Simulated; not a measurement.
## InRh, one cell by several methods

```yaml
crystal:
  lattice:
    - [3.19600, 0.00000, 0.00000]
    - [0.00000, 3.19600, 0.00000]
    - [0.00000, 0.00000, 3.19600]
  atoms:
    - { symbol: In, position: [0.50000, 0.50000, 0.50000] }
    - { symbol: Rh, position: [0.00000, 0.00000, 0.00000] }
```

Atom numbers follow the list: In1, Rh2.

The cell is COD entry 1539275, as deposited and not checked against the literature; nothing was relaxed.

Spin–orbit coupling is left out, though it moves levels of the heavy atoms by tenths of an eV or more.

Levels of theory: DFT, PBEsol, PAW with the program's default frozen-core files, scalar-relativistic; DFT, PBEsol, all-electron PAW with datasets made for the crystal, scalar-relativistic; DFT, PBEsol, all-electron LAPW, scalar-relativistic.

For PAW: a Γ-centred 10×10×10 k mesh, Fermi–Dirac smearing of 0.03 eV, cutoff 420 eV, no spin polarisation; the PAW files were made with PBE, and the program remakes their frozen cores for this functional. The crystal-made all-electron datasets (AE datasets) take a cutoff of 260 eV at this cell. LAPW targets a basis error of 1 meV/atom. The runs share mesh, smearing and spin set-up. Plane-wave (PAW) pressures include the program's estimate of the Pulay term.

Stress and pressure are positive in compression.

Levels count from the Fermi level.

```json
{"quantity": "pressure (GPa)", "PAW": "-1.09", "AE datasets": "-1.07", "LAPW": "-1.07"}
{"quantity": "highest filled level at M (eV)", "PAW": "-0.550", "AE datasets": "-0.550", "LAPW": "-0.550"}
{"quantity": "lowest empty level at M (eV)", "PAW": "2.896", "AE datasets": "2.896", "LAPW": "2.897"}
{"quantity": "highest filled level at R (eV)", "PAW": "-0.490", "AE datasets": "-0.490", "LAPW": "-0.490"}
{"quantity": "lowest empty level at R (eV)", "PAW": "0.216", "AE datasets": "0.211", "LAPW": "0.211"}
{"quantity": "highest filled level at X (eV)", "PAW": "-1.371", "AE datasets": "-1.372", "LAPW": "-1.372"}
{"quantity": "lowest empty level at X (eV)", "PAW": "0.007", "AE datasets": "0.007", "LAPW": "0.007"}
```

PAW's pressure differs from the LAPW value by -0.02 GPa.

Timing: 3 timed runs behind this (inputs of 2 atoms) needed 25 to 38 s of wall time each, on one thread of Intel Xeon Platinum 8259CL (Skylake/Cascade Lake). Launch command: `dft run input.yaml --threads 1 --pin off --max-ram 3072MiB --backend cpu --events-out ev --progress --plain --runs-dir out`. The hosts were shared, so the times are rough. The program was a development build.
